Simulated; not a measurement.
## ZnBr$_{2}$: distorted cells

Level of theory: DFT PBEsol, scalar-relativistic, plane waves, PAW.

Cutoff 420 eV; k points 6×6×4 on the computed 3-atom cell (Γ-centred); Gaussian smearing, width 0.02 eV; no spin polarisation.

Reference cell:

```yaml
crystal:
  lattice:
    - [3.16047, -2.14053, 0.00000]
    - [3.16047, 2.14053, 0.00000]
    - [-1.24067, 0.00000, 6.95584]
  atoms:
    - { symbol: Zn, position: [0.00000, 0.00000, 0.00000] }
    - { symbol: Br, position: [0.26661, 0.26661, 0.79160] }
    - { symbol: Br, position: [0.73339, 0.73339, 0.20840] }
```

Each variant moves atoms of this cell by the vectors given, if any (Å), and then applies a symmetric strain (tensor components, Cartesian axes). The reference cell isn't relaxed at this level. Energies are per atom at zero smearing, counted from the lowest variant. Pressure is positive in compression.

1. strain (xx yy zz yz xz xy, %) 0.26 1.17 1.58 -1.00 -0.57 -0.43; moves: Br2 (-0.159, 0.002, -0.092); Br3 (0.159, -0.002, 0.092)
2. strain (xx yy zz yz xz xy, %) 1.10 3.02 2.19 0.00 0.23 0.00; moves: Br2 (-0.029, 0.000, 0.022); Br3 (0.029, 0.000, -0.022)
3. strain (xx yy zz yz xz xy, %) 5.06 3.80 3.32 0.00 -0.24 0.00; moves: Zn1 (-0.064, 0.000, -0.119); Br2 (-0.192, 0.000, -0.114); Br3 (0.255, 0.000, 0.233)
4. no strain; moves: Zn1 (0.081, -0.133, -0.163)
5. strain (xx yy zz yz xz xy, %) -0.40 -0.55 2.53 0.00 0.70 0.00; moves: Br2 (-0.066, 0.000, 0.299); Br3 (0.066, 0.000, -0.299)
6. strain (xx yy zz yz xz xy, %) 6.50 -0.43 4.65 0.00 -3.60 0.00; moves: Br2 (-0.299, 0.000, -0.067); Br3 (0.299, 0.000, 0.067)
7. no strain; moves: Br2 (-0.130, -0.019, -0.072)
8. no strain; moves: Br3 (0.026, -0.148, -0.001)
9. strain (xx yy zz yz xz xy, %) -2.76 -6.07 -2.54 0.00 -6.00 0.00; moves: Br2 (0.005, 0.000, 0.122); Br3 (-0.005, 0.000, -0.122)

| result | ΔE (meV/atom) | P (GPa) | largest force (eV/Å) | gap on mesh (eV) |
| --- | --- | --- | --- | --- |
| A | 81.2 | -4.23 | 0.84 | 2.80 |
| B | 30.9 | 4.13 | 1.28 | 3.16 |
| C | 0.0 | -1.99 | 0.24 | 3.06 |
| D | 5.1 | -2.15 | 0.33 | 3.12 |
| E | 50.3 | -1.46 | 1.89 | 2.71 |
| F | 34.0 | -2.99 | 0.61 | 3.02 |
| G | 25.3 | -2.82 | 0.38 | 3.04 |
| H | 164.2 | -5.09 | 1.64 | 2.17 |
| I | 193.1 | 7.17 | 2.68 | 3.48 |

Question: Which variant gave which result?

Answer: A is 6, B is 9, C is 8, D is 7, E is 4, F is 1, G is 2, H is 3, I is 5.

Each cell of ZnBr2 holds layers, and where no dispersion correction was added their binding is poorly described.

Time and hardware: 9 timed runs behind this (PBEsol single point; inputs of 3 atoms) took 3.8 to 14 s of wall time each (median 6.4 s), on one thread (processor not recorded). The program was a development build.
